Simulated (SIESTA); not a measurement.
Zr2CN:

```xyz
4
Lattice="1.6450 0.9497 5.3726 -1.6450 0.9497 5.3726 0.0000 -1.8995 5.3726" Properties=species:S:1:pos:R:3 pbc="T T T"
Zr    0.0000    0.0000    4.0445
Zr    0.0000    0.0000   12.0734
N     0.0000    0.0000    8.0589
C     0.0000    0.0000    0.0000
```

The cell comes from a database or a generator and needn't be the stable form of this composition.

* Program: SIESTA 5.4.2
* Task: single point
* Functional: PBEsol
* Potentials or basis: PseudoDojo 0.4 standard (PBEsol files)
* Basis: DZP (energy shift 0.003 Ry; two zetas on semicore shells)
* Grid cutoff: 800 Ry
* Energy shift: 0.003 Ry
* k mesh: 9 × 9 × 9
* Occupations: fermi-dirac, width 0.05 eV
* Spin: no spin polarisation

On this cell: pressure -2.8 GPa; largest force 0.011 eV/Å; band gap on the k mesh none (metal or under the smearing width).

The same run follows on a disturbed copy (atoms moved at random, drawn with an rms of 0.05 Å):

```
CELL_PARAMETERS angstrom
1.64498 0.94973 5.37262
-1.64498 0.94973 5.37262
0.00000 -1.89946 5.37262
ATOMIC_POSITIONS crystal
Zr 0.26886 0.24186 0.24839
Zr 0.73841 0.76513 0.74748
N 0.49851 0.51079 0.49366
C 0.00353 0.99453 0.01036
```

Q: What changes?

A: The energy (extrapolated to zero smearing) moves by +9.1 meV/atom; pressure -2.3 GPa; largest force 0.583 eV/Å; band gap on the k mesh none (metal or under the smearing width).

Forces on the atoms (eV/Å):
```
Zr  -0.438 -0.162 -0.179
Zr   0.437 -0.111  0.318
N    0.215 -0.151  0.196
C   -0.215  0.425 -0.337
```

Stress tensor (GPa, compression positive):
```
-2.63  0.60  1.26
 0.60 -2.74  0.05
 1.26  0.05 -1.63
```

Caveats: the basis of atomic orbitals isn't converged, which shifts pressures, moduli and gaps.

Timing: of two timed runs behind this (PBEsol single point; inputs of 4 atoms), the shorter needed 8 min of wall time and the longer 8.4 min, on one thread of Arm Neoverse V2. Launch command: `siesta < Zr2CN.fdf > Zr2CN.out 2>&1`. The hosts were shared with other jobs.
